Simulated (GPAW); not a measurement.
KNiF3:

```xyz
5
Lattice="4.0000 0.0000 0.0000 0.0000 4.0000 0.0000 0.0000 0.0000 4.0000" Properties=species:S:1:pos:R:3 pbc="T T T"
Ni    2.0000    2.0000    2.0000
K     0.0000    0.0000    0.0000
F     2.0000    0.0000    2.0000
F     0.0000    2.0000    2.0000
F     2.0000    2.0000    0.0000
```

Base run:

| Item | Value |
| --- | --- |
| Program | GPAW 26.7.0 |
| Functional | PBEsol |
| Potentials or basis | PAW data sets generated in the run's folder for this functional |
| Cutoff | 600 eV |
| Basis | pw |
| k mesh | 6 × 6 × 6 |
| Occupations | fermi-dirac, width 0.05 eV |
| Spin | collinear spin, ferromagnetic start |
| Starting moments | [2.0, 0.0, 0.0, 0.0, 0.0] μB |

Its results: band gap on the k mesh 0.41 eV, indirect (least direct gap 0.74 eV); pressure 1.4 GPa; net moment 2.00 μB per cell; site moments Ni +1.74; K -0.00; F +0.07 μB.

Q: The run is repeated on the same cell with these changes: functional from PBEsol to LDA; potentials or basis from PAW data sets generated in the run's folder for this functional to the program's PAW data sets (release 1.2.1) made for this functional. What comes out?

A: Band gap on the k mesh none (metal or under the smearing width); pressure -4.7 GPa; net moment 1.84 μB per cell; site moments Ni +1.60; K -0.00; F +0.07 μB.

Caveats: the cutoff is short for stress and forces, so pressures can be off by a GPa or more; the stock nickel data set gives pressures a few GPa off other programs; a cell with one magnetic atom can't hold antiferromagnetic order, which such compounds often take; semilocal functionals often make such compounds metallic where correlation or magnetic order opens a gap, which also shifts bond lengths (some runs).

A k mesh can miss the band edges.

Wall-clock times with 5 atoms in the input: PBEsol single point, 77 s; LDA single point, 79 s. They ran on one thread of Arm Neoverse V1. Each time covers all that its run computed. The hosts were shared with other jobs.
